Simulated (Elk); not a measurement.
An Elk run on HfOs with settings drawn from a wide range, so not all are converged; totals and levels move with the basis, and no second program has checked them. All numbers below come from Elk 11.2.3 with local patches, DFT, Wu-Cohen GGA, all-electron APW+lo, Dirac cores, scalar-relativistic bands with second-variational spin-orbit coupling. Elk's input is in atomic units.

Command: `OMP_NUM_THREADS=1 elk`

```
tasks
  0
  110
  115
  33
  43
  53

xctype
  26

rgkmax
  6.5

gmaxvr
  12

lmaxapw
  8

lmaxo
  6

lmaxi
  4

nrmtscf
  2

nempty
  6

epspot
  1e-05

epsengy
  1e-05

maxscl
  100

swidth
  0.002

stype
  3

lradstp
  4

mixtype
  3

hmaxvr
  6

tforce
  .true.

lorbcnd
  .true.

autolinengy
  .true.

spinorb
  .true.

sppath
  './'

avec
  6.27987597784 0.00000000000 0.00000000000
  0.00000000000 6.27987597784 0.00000000000
  0.00000000000 0.00000000000 6.27987597784

atoms
  2
  'Hf.in'
  1
  0.000000000000 0.000000000000 0.000000000000   0.000 0.000 0.000
  'Os.in'
  1
  0.500000000000 0.500000000000 0.500000000000   0.000 0.000 0.000

ngridk
  7 7 7

plot3d
  0 0 0
  1 0 0
  0 1 0
  0 0 1
  17 17 17
```

Muffin-tin radii in the species files: Os 1.95, Hf 1.95 bohr.

The geometry is COD entry 1523505, unchecked; take it as a test cell. The listed cell was then made from it by scaling, straining or moving an atom.

Task: What does the run give?

Result: It refused before any iteration.
```
Error(init0): requested spin-polarised run with spin-unpolarised
 exchange-correlation functional
```

Run time: the Elk run behind this (2 atoms in its input) lasted 0.02 s of wall time on one thread (processor not recorded).
